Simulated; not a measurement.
# LuH2ClO2: one run, from forces to fields

The system is LuH2ClO2, a crystal from a database, its volume scaled a little. Wanted, at the geometry given: its forces and stress, its levels, and how its atoms share the electrons.

All numbers below are computed with an electronic-structure code (DFT, PBE, no spin polarisation, plane waves, PAW).

**1. The system as given**

The structure is monoclinic, space group P2_1/m (No. 11). Conventional cell: a = 6.227 Å, b = 3.538 Å, c = 6.597 Å, α = 90.00°, β = 104.92°, γ = 90.00°. Around Lu (site symmetry m) lie 6 O at 2.30 to 2.37 Å and 2 Cl at 2.82 Å. Cl (site symmetry m) has 6 H at 2.48 to 2.91 Å and 2 Lu at 2.82 Å as nearest neighbours. Around O (site symmetry m) lie 1 H at 0.99 Å. H (site symmetry m) has 1 O at 0.99 Å as nearest neighbours.

Symmetry-reduced, conventional setting; the input below types the cell that was run:

```cif
data_structure
_symmetry_space_group_name_H-M 'P2_1/m'
_symmetry_Int_Tables_number 11
_cell_length_a 6.2272
_cell_length_b 3.5379
_cell_length_c 6.5973
_cell_angle_alpha 90.000
_cell_angle_beta 104.916
_cell_angle_gamma 90.000
_cell_volume 140.45
loop_
_atom_site_label
_atom_site_type_symbol
_atom_site_symmetry_multiplicity
_atom_site_Wyckoff_symbol
_atom_site_fract_x
_atom_site_fract_y
_atom_site_fract_z
_atom_site_occupancy
Lu1 Lu 2 e 0.27931 0.25000 0.10637 1
Cl1 Cl 2 e 0.22710 0.75000 0.42220 1
O1 O 2 e 0.10520 0.75000 0.90600 1
H1 H 2 e 0.13100 0.75000 0.76450 1
O2 O 2 e 0.54120 0.75000 0.15820 1
H2 H 2 e 0.64420 0.75000 0.29960 1
```

The run starts from a saved solution of this cell (checkpoint.read), perhaps found on another mesh.

**2. The calculation**

File input.yaml:

```yaml
crystal:
  lattice:
    - [6.227227, 0.0, 0.0]
    - [0.0, 3.537916, 0.0]
    - [-1.698165, 0.0, 6.375006]
  atoms:
    - { symbol: Lu, position: [0.27931, 0.25, 0.10637] }
    - { symbol: Lu, position: [0.72069, 0.75, 0.89363] }
    - { symbol: Cl, position: [0.2271, 0.75, 0.4222] }
    - { symbol: Cl, position: [0.7729, 0.25, 0.5778] }
    - { symbol: O, position: [0.1052, 0.75, 0.906] }
    - { symbol: O, position: [0.8948, 0.25, 0.094] }
    - { symbol: H, position: [0.131, 0.75, 0.7645] }
    - { symbol: H, position: [0.869, 0.25, 0.2355] }
    - { symbol: O, position: [0.5412, 0.75, 0.1582] }
    - { symbol: O, position: [0.4588, 0.25, 0.8418] }
    - { symbol: H, position: [0.6442, 0.75, 0.2996] }
    - { symbol: H, position: [0.3558, 0.25, 0.7004] }
  symmetry: { tolerance: 0.0003 }
kpoints:
  mp_grid: { grid: [4, 7, 4], shift: [0, 0, 0] }
  band_path:
    path:
      - [0.0, 0.0, 0.0]
      - [0.0, 0.5, 0.0]
      - [0.0, 0.5, 0.5]
      - [0.0, 0.0, 0.5]
      - [0.0, 0.0, 0.0]
      - [-0.5, 0.0, 0.5]
      - [-0.5, 0.5, 0.5]
      - [0.0, 0.5, 0.0]
      - [-0.5, 0.5, 0.0]
      - [-0.5, 0.0, 0.0]
      - [0.0, 0.0, 0.0]
    npoints: 6
magnetization:
  spin_polarized: false
scf:
  occupations: { method: cold, width: 0.2721 }
  lower_state_search: "off"
  max_iter: 200
hamiltonian:
  pseudopotentials: { kind: paw }
  xc: pbe
basis:
  ecutwfc: 420
  fft_grid_basis: typed
output:
  forces: true
  stress: true
  eigenvalues: true
  populations: true
  elf: true
  write_potential: true
  volumetric_format: npy
  dos:
    e_range: [-12, 8]
    de: 0.05
    projected: { site_lists: { Cl: [Cl], H: [H], Lu: [Lu], O: [O] } }
checkpoint:
  read: saved_state
```

Log:

```text
Warning: checkpoint.read: basis.xc_grid differs: saved 1, current 2 (points along each axis for each point of the dense box; where the key is left out runs that use forces, runs that use the stress, dielectric runs by a finite field, finite-displacement phonons, runs of phonons.displacement_patterns under a GGA or a meta-GGA, phonons by method: dfpt, dielectric runs by the response, runs on support functions, runs on PAW files under a meta-GGA or a hybrid on one, runs at kind: all_electron or under a hybrid on a GGA, runs under a text's formulas of a gradient, and runs on PAW files that evaluate rPW86 or Becke's exchange or LYP's correlation can take a finer level, which can go by the root key accuracy; a number is taken as typed: the saved number, typed, holds this deck to the state's level, where the deck is accepted there); the SCF iterates at this deck's level from the saved density; a trajectory continued from that state goes on on another energy surface; basis.xc_grid: 1, typed and accepted, keeps it on the saved one
Warning: RAYON_NUM_THREADS=1 ignored (pool sized by the plan → 1); use --threads N
Lu: projections on atomic orbitals take those of the free atom [Kr 4d10] 4f14 5s2 5p6 5d1 6s2, of charge +0.00 (hamiltonian.pseudopotentials.projection_atoms); the dataset's partial waves leave at most 5.1e-5 of an orbital's norm unspanned inside its sphere
Engine: dft, x86_64-unknown-linux-gnu
Pseudopotentials: kind: paw
Pseudopotential: Lu, paw, valence charge 25, recommended cutoff 420 eV (normal), Lu.paw
Pseudopotential: Cl, paw, valence charge 7, recommended cutoff 420 eV (normal), Cl.paw
Pseudopotential: O, paw, valence charge 6, recommended cutoff 420 eV (normal), O.paw
Pseudopotential: H, paw, valence charge 1, recommended cutoff 420 eV (normal), H.paw
Functional definition: PBE
  parameter kappa = 0.804
  parameter beta = 0.06672455060314922
  exchange = pbe_x(kappa = kappa, mu = beta*pi^2/3)
  correlation = pbe_c(beta = beta)
Crystal: 12 atoms, lattice volume = 140.450 Å³
Basis set: ecut = 420 eV, 2725 PW (Γ), exchange–correlation on 90×48×90 points (8 copies of the dense FFT grid, shifted against one another)
Bands: 58, of which v1, the nominal top of the filled ones, is band 46 counted from 1 (45 counted from 0)
Symmetry: 4 space group operations
Space group: P21/m (ITA 11), of the structure as read, at distance tolerance 1.6e-3 Å
k-points: 40 of 112
Non-local potential: Lu, projectors of the file, l = 0: 3, l = 1: 2, l = 2: 2, l = 3: 3
Non-local potential: Cl, projectors of the file, l = 0: 2, l = 1: 2, l = 2: 2
Non-local potential: O, projectors of the file, l = 0: 2, l = 1: 2, l = 2: 1
Non-local potential: H, projectors of the file, l = 0: 2, l = 1: 1
PAW form: soft (Blöchl's): semilocal exchange-correlation on the pseudo side does not see the compensation charge
PAW one-centre angular grid: Lu, 590 points (default); XC on 64 Gauss nodes
PAW one-centre angular grid: Cl, 110 points (default); XC on 64 Gauss nodes
PAW one-centre angular grid: O, 110 points (default); XC on 64 Gauss nodes
PAW one-centre angular grid: H, 110 points (default); XC on 64 Gauss nodes
Initial density: read from a saved state, or passed on in memory by an earlier SCF of this step, an earlier step, the calling program or the single point that the run made first
Initial wavefunctions: pseudopotential atomic-orbital guess
Functional: x = pbe(κ = 0.804, μ = 0.2195149727645171), c = pbe(β = 0.06672455060314922)
iter 1 solved again at ethr=1.03e-6 eV; its pass at ethr=3.10e-3 eV (dr2=9.49e-4 eV) is discarded
SCF iter   1: F=—  HF=-33971.604238 eV  |F-HF|=—  |Δ(HF+E_count)|=         —  Δρ=1.42e-3  dr2=7.81e-4  ethr=1.03e-6  ⟨swp⟩=4.1  Hψ=18335  notcnv=0
preconditioner: auto → Resta (q_TF=auto, 2.543 Å⁻¹)  ε∞=4.9  [insulator: Δε(μ)=4.795 eV  Ē_g=14.846 eV  σ=0.272 eV  W_gap=1.00  n_scr=40 (ndim 8)  ℏωp=29.4 eV  f_vac=0.041  D(μ)=-0.00/eV (n_scr^D=0)  ε∞_Penn≈4.9]
SCF iter   2: F=—  HF=-33971.608113 eV  |F-HF|=—  |Δ(HF+E_count)|=   3.87e-3  S|Δr|=    0.00e0  Δρ=7.43e-4  dr2=2.54e-4  ethr=8.49e-7  ⟨swp⟩=2.6  Hψ=3977  notcnv=0
SCF iter   3: F=—  HF=-33971.609675 eV  |F-HF|=—  |Δ(HF+E_count)|=   1.56e-3  S|Δr|=    0.00e0  Δρ=1.80e-4  dr2=4.34e-5  ethr=2.76e-7  ⟨swp⟩=2.0  Hψ=4176  notcnv=0
SCF iter   4: F=—  HF=-33971.609638 eV  |F-HF|=—  |Δ(HF+E_count)|=   3.68e-5  S|Δr|=    0.00e0  Δρ=9.64e-5  dr2=1.02e-5  ethr=4.72e-8  ⟨swp⟩=3.0  Hψ=5389  notcnv=0
SCF iter   5: F=—  HF=-33971.609577 eV  |F-HF|=—  |Δ(HF+E_count)|=   6.08e-5  S|Δr|=    0.00e0  Δρ=3.86e-5  dr2=1.41e-6  ethr=1.11e-8  ⟨swp⟩=2.0  Hψ=3819  notcnv=0
SCF iter   6: F=—  HF=-33971.609579 eV  |F-HF|=—  |Δ(HF+E_count)|=   1.64e-6  S|Δr|=    0.00e0  Δρ=1.54e-5  dr2=2.74e-7  ethr=1.54e-9  ⟨swp⟩=2.0  Hψ=3950  notcnv=0
SCF iter   7: F=-33971.609579 eV  HF=-33971.609579 eV  |F-HF|=4.58e-9  |Δ(HF+E_count)|=   3.60e-7  S|Δr|=    0.00e0  Δρ=3.63e-6  dr2=2.62e-8  ethr=1.09e-10  ⟨swp⟩=14.8  Hψ=24341  notcnv=0
SCF 1 converged in 7 iterations: F = -33971.609579 eV  dr2 = 2.62e-8
  Residual-converged pass: ⟨swp⟩=1.0  Hψ=2480  notcnv=0  max |occ|·‖R‖ = 7.1e-9 eV (tolerance 1.0e-8 eV)  dr2=2.62e-8  dr2_onsite=2.52e-8  max |Δocc| = 6.7e-45
NSCF: frozen V_eff on 61 k-points
SCF converged after 7 iterations
Stability not checked: this state was not tested for a lower state beside it, because cold or Methfessel-Paxton smearing, or corrected tetrahedra, fill the levels in a way that the test cannot read (fill_not_monotonic; see scf.lower_state_search)
Free energy (F): -33971.609579 eV
Harris-Foulkes:  -33971.609579 eV  (|F-HF|=4.58e-9)
Internal energy: -33971.609579 eV  (E = F + TS)
E sigma→0 (E₀):  -33971.609579 eV
Fermi energy:    9.379265 eV
Step filling:    the computed levels leave a gap of 4.7870 eV = 17.6 smearing widths at the electron count; against every level under it full and every level over it empty, smearing changes F+E_penalty+E_count by -1.07e-37 meV and its σ→0 estimate by -2.46e-34 meV
--- Per-component energies (eV) ---
  E_band       = -243.315605
  E_kinetic    = 1916.449537
  E_local      = -19253.957102  (includes V_loc(G=0)·N_el)
  E_nonlocal   = 1409.227222
  E_hartree    = 8151.053618
  E_xc         = -983.310218
  E_vxc        = -1185.819099  (∫ρ·V_xc dr)
  E_paw        = -16701.494232  (= ΣΔE_a)
  E_vpaw       = 568.664686  (= ΣTr[D̂ρ^β])
  E_aug_tail   = 0.005475  (compensation charges beyond the density's cutoff)
  E_ewald      = -8509.583880
  E_smearing   = 0.000000  (= −TS)
  E_closure    = -0.000000  (closes the sum)
  Σ components = -33971.609579   (vs F -33971.609579, Δ=0.00e0)
--- Forces (eV/Å), atoms counted from 1 ---
  atom   1  Lu    -0.03758975     0.00000000     0.13567592
  atom   2  Lu     0.03758975    -0.00000000    -0.13567592
  atom   3  Cl     0.01883917     0.00000000    -0.02574375
  atom   4  Cl    -0.01883917    -0.00000000     0.02574375
  atom   5  O      0.21698608     0.00000000    -0.26556781
  atom   6  O     -0.21698608    -0.00000000     0.26556781
  atom   7  H     -0.27049194    -0.00000000     0.37570476
  atom   8  H      0.27049194     0.00000000    -0.37570476
  atom   9  O      0.35654229     0.00000000     0.37427405
  atom  10  O     -0.35654229    -0.00000000    -0.37427405
  atom  11  H     -0.40821614     0.00000000    -0.28030267
  atom  12  H      0.40821614    -0.00000000     0.28030267
  max |Σ_I F_I| component: 0.00e0 eV/Å
--- Stress (GPa, compression-positive) ---
       -0.101417       0.000000       0.161906
        0.000000       0.365454      -0.000000
        0.161902      -0.000000      -0.719314
  P = ⅓ Tr σ = -0.1518 GPa (-1.518 kbar)
--- Band table (eV; the first three rows and the last of 40) ---
  k-point 0: bands = ["-47.0230", "-47.0170", "-17.9699", "-17.8782", "-17.8464", "-17.6443", "-17.6387", "-17.5998", "-11.6231", "-10.9729", "-10.8747", "-10.7048", "-6.4840", "-6.2592", "0.2358", "1.1576", "1.3913", "1.7296", "3.3549", "3.5504", "3.9005", "3.9319", "4.0352", "4.1162", "4.1745", "4.2274", "4.2622", "4.3149", "4.3259", "4.3399", "4.3645", "4.3660", "4.4323", "4.5713", "4.5881", "4.9116", "5.0058", "5.0286", "5.3759", "5.4316", "5.5648", "5.9187", "5.9375", "6.0112", "6.5750", "6.7934", "11.5804", "11.7230", "12.9561", "13.0338", "13.3789", "13.8928", "14.0915", "14.3932", "14.3940", "14.6661", "15.7112", "16.2444"]
  k-point 1: bands = ["-47.0230", "-47.0170", "-17.9697", "-17.8795", "-17.8463", "-17.6442", "-17.6387", "-17.5998", "-11.6086", "-10.9762", "-10.8800", "-10.7037", "-6.5173", "-6.2494", "0.3024", "1.1604", "1.4591", "1.6902", "3.3171", "3.6467", "3.9015", "3.9406", "4.0341", "4.1117", "4.1587", "4.2319", "4.2640", "4.3166", "4.3178", "4.3483", "4.3619", "4.3926", "4.4460", "4.5160", "4.5870", "4.8985", "4.9679", "4.9735", "4.9948", "5.4211", "5.6604", "5.9855", "6.0138", "6.1330", "6.5034", "6.7345", "11.7797", "12.1869", "12.9407", "13.0666", "13.3601", "13.6330", "13.9947", "14.4572", "14.7472", "15.2190", "15.5507", "15.6149"]
  k-point 2: bands = ["-47.0230", "-47.0170", "-17.9694", "-17.8809", "-17.8463", "-17.6440", "-17.6386", "-17.5999", "-11.5936", "-10.9798", "-10.8855", "-10.7026", "-6.5462", "-6.2442", "0.3906", "1.1948", "1.3729", "1.7373", "3.3865", "3.7164", "3.9024", "3.9419", "4.0339", "4.1065", "4.1426", "4.2363", "4.2589", "4.3133", "4.3222", "4.3508", "4.3564", "4.4522", "4.4637", "4.4760", "4.5861", "4.7441", "4.8289", "4.8837", "4.9167", "5.3163", "5.6018", "6.0579", "6.2953", "6.3082", "6.3593", "6.6249", "12.1092", "12.3202", "13.0984", "13.0986", "13.5566", "13.9061", "13.9182", "14.4641", "14.4999", "14.9247", "15.5266", "15.7793"]
  k-point 39: bands = ["-47.0122", "-47.0122", "-18.0192", "-18.0110", "-17.8147", "-17.7935", "-17.6883", "-17.6764", "-11.1062", "-11.0626", "-10.8650", "-10.8145", "-6.1745", "-6.1668", "0.9634", "1.0071", "1.2888", "1.3405", "3.4815", "3.5511", "3.9292", "3.9933", "4.0106", "4.0708", "4.2076", "4.2525", "4.2977", "4.3103", "4.3199", "4.3266", "4.3270", "4.3450", "4.3525", "4.3541", "4.5221", "4.5577", "4.6822", "4.7222", "4.9209", "4.9914", "5.3590", "5.3673", "5.7680", "5.8178", "6.2854", "6.3355", "12.9263", "12.9987", "13.6382", "13.7002", "14.1426", "14.1438", "14.4219", "14.5593", "15.5416", "15.5460", "16.2221", "16.2929"]
--- Löwdin populations: 12 sites ---
  site symbol       q [e]
     0     Lu     23.8954
     1     Lu     23.8954
     2     Cl      7.3815
     3     Cl      7.3815
     4      O      6.6482
     5      O      6.6482
     6      H      0.6267
     7      H      0.6267
     8      O      6.6634
     9      O      6.6634
    10      H      0.6342
    11      H      0.6342
  spilling = 0.003273 (of n_electrons = 92.000000)
```

It took 28 s on 1 thread of an x86-64 CPU, shared host; peak memory 0.72 GiB.

**3. How far from equilibrium**

The largest forces, with each atom's nearest neighbour:

```csv
atom,force (eV/Å),nearest,distance (Å),direction
O9,0.517,H11,0.99,towards it
O10,0.517,H12,0.99,towards it
H11,0.495,O9,0.99,towards it
H12,0.495,O10,0.99,towards it
H7,0.463,O5,0.99,towards it
H8,0.463,O6,0.99,towards it
O5,0.343,H7,0.99,towards it
O6,0.343,H8,0.99,towards it
```

Principal stresses (compression positive): -0.76, -0.06, 0.37 GPa; their mean, the pressure, is -0.15 GPa.

**4. Band structure**

Levels near the valence-band top on the mesh at the path's corners (eV):

```csv
point,band 44,band 45,band 46,band 47,band 48,band 49
Γ,-0.78,-0.22,0.00,4.79,4.93,6.16
Z,-0.87,-0.57,-0.57,6.15,6.15,6.69
D,-0.89,-0.62,-0.62,6.40,6.40,6.46
B,-0.49,-0.43,-0.17,5.32,5.53,6.30
Γ,-0.78,-0.22,0.00,4.79,4.93,6.16
A,-0.50,-0.39,-0.35,5.07,5.37,6.54
E,-0.99,-0.47,-0.47,6.22,6.22,6.94
Z,-0.87,-0.57,-0.57,6.15,6.15,6.69
C2,-1.07,-0.32,-0.32,6.11,6.11,6.78
Y2,-0.66,-0.60,-0.44,5.31,5.38,6.40
Γ,-0.78,-0.22,0.00,4.79,4.93,6.16
```

The same bands between the corners:

```
distance (1/Å)  band 46  band 47
          0.00     0.00     4.79
          0.30    -0.06     5.09
          0.59    -0.25     5.50
          0.89    -0.57     6.15
          1.05    -0.58     6.26
          1.22    -0.60     6.38
          1.38    -0.62     6.40
          1.68    -0.36     6.14
          1.97    -0.20     5.63
          2.27    -0.17     5.32
          2.43    -0.10     5.12
          2.60    -0.03     4.88
          2.76     0.00     4.79
          2.97    -0.20     4.87
          3.17    -0.28     5.01
          3.38    -0.35     5.07
          3.68    -0.53     5.46
          3.97    -0.50     5.92
          4.27    -0.47     6.22
          4.47    -0.45     6.21
          4.68    -0.50     6.21
          4.89    -0.57     6.15
          5.06    -0.50     6.14
          5.24    -0.38     6.12
          5.41    -0.32     6.11
          5.71    -0.30     5.83
          6.00    -0.42     5.56
          6.30    -0.44     5.31
          6.47    -0.36     5.09
          6.65    -0.20     4.87
          6.82     0.00     4.79
```

**5. States by energy**

States per cell by energy window, from dos.tsv and pdos.tsv (tetrahedra; eV from the Fermi level):

```csv
from,to,total,Cl p,Lu d,Lu f,O p
-10.0,-9.0,0.07,0.00,0.01,0.00,0.04
-9.0,-8.0,4.73,0.10,0.36,0.04,3.17
-8.0,-7.0,3.20,0.08,0.20,0.06,2.15
-7.0,-6.0,1.11,0.19,0.05,0.08,0.65
-6.0,-5.0,25.02,1.38,0.68,17.68,4.92
-5.0,-4.0,18.11,2.97,0.64,9.57,4.54
-4.0,-3.0,9.79,4.78,0.41,0.55,3.87
-3.0,-2.0,2.00,1.50,0.03,0.02,0.43
-2.0,-1.0,0.00,0.00,0.00,0.00,0.00
-1.0,0.0,0.00,0.00,0.00,0.00,0.00
0.0,1.0,0.00,0.00,0.00,0.00,0.00
1.0,2.0,0.00,0.00,0.00,0.00,0.00
2.0,3.0,1.30,0.03,0.93,0.00,0.05
3.0,4.0,4.68,0.11,3.06,0.00,0.24
4.0,5.0,6.90,0.21,4.38,0.00,0.35
```

On the mesh the valence top lies at -2.59 eV and the conduction bottom at 2.20 eV on this scale.

**6. Charges**

Gathered by element (positive charge: electrons given up): Löwdin charges also hold the electrons that the projection spills.

```csv
element,atoms,Löwdin charge (e)
Lu,2,+1.10
Cl,2,-0.38
O,4,-0.66 to -0.65
H,4,+0.37
```

Löwdin charges rest on a small set of atomic orbitals that misses 0.3 % of the electrons, so they need not add up to the cell's charge and can differ from Bader's even in sign.

**7. Fields in real space**

Maps in the plane spanned by a and c at height 0.250 along b (axes of the input's cell), one cell: a runs left to right (19 points from zero), c bottom to top (20 points), 105° apart. These are the smooth PAW fields, not the true ones near the nuclei.

Valence density. Ten steps from '0' (0.02 e/Å³) to '9' (44.60 e/Å³), finer at the low end (step k begins (100^(k/10) - 1)/99 of the way up):
```
0000111122210001110
0000001245420000000
0000001356520000000
0000001455310000000
0000002343100011100
0000002321000122210
0000001100001233321
0000000000001320321
0000000000002321321
0000000000002333210
0000000000001222100
0000000000000110000
0000000000000000000
0000000000000000010
0000012100000000231
1001355420000001333
3112688620000002454
3114799620000012565
2114787410000013554
0002443111000012332
```

ELF. Ten even steps from '0' (0.01) to '9' (0.98):
```
0001221388761025653
0000003887784001100
0000026852784000000
0000036755872013331
1000048987620267775
4000179985202788887
6100059961017887888
6100002200068852798
4000000000278844898
1000000000378888986
0000000000278888862
0000000000147777410
0000000000012331000
1000000000000000586
4100135410000006998
6401688740000028997
8605888860000037867
8417888850000057616
8217888710000168768
4005786213420058887
```

Atoms within 0.2 Å of the plane, in fractions of a and c: Lu at (0.28, 0.11), Cl at (0.77, 0.58), O at (0.89, 0.09), H at (0.87, 0.24), O at (0.46, 0.84), H at (0.36, 0.70).

At the density minimum on some short contacts:

```csv
contact,length (Å),minimum at (fraction),density (e/Å³),ELF
O9–H11,0.987,none clear,–,–
Lu1–O10,2.302,0.53,0.406,0.16
Cl3–H7,2.481,0.65,0.093,0.07
Cl3–Lu1,2.815,0.53,0.212,0.11
```

```
fraction  O9–H11  Lu1–O10  Cl3–H7  Cl3–Lu1
     0.2    6.48       14    1.79      1.8
     0.3    5.55     3.84    1.27    0.997
     0.4    4.56    0.917   0.555    0.422
     0.5    3.62    0.412   0.228    0.222
     0.6    2.87    0.567    0.11    0.315
     0.7    2.42     1.37  0.0996     1.46
     0.8    2.24     3.81   0.221      8.2
```

(Smooth valence density in e/Å³ at fractions of each contact.)

**8. Results**

```
                                      quantity            value
                                 largest force  0.517 eV/Å on O
                                      pressure         -0.2 GPa
formation energy (elements from separate runs)    -2.04 eV/atom
                           gap (mesh and path)  4.79 eV, direct
```

**Reading.** The levels show a gap of 4.79 eV, direct at the points sampled; within 0.7 eV of the edges the states project mainly on Cl p (69 %) and O p (26 %) below and Lu d (71 %) above. Gaps from semilocal functionals tend to lie below the measured ones. Against the elements' reference phases (Lu hcp, Cl2 molecule, O2 molecule, H2 molecule; separate runs with the same functional) the formation energy is -2.04 eV per atom, so it is bound against them, though other compounds may compete. O feels the largest force, 0.52 eV/Å, so the positions are not relaxed. At the density minimum between Cl and H (2.48 Å) the ELF is 0.07 and the density 0.09 e/Å³, a closed-shell (ionic or weak) contact.
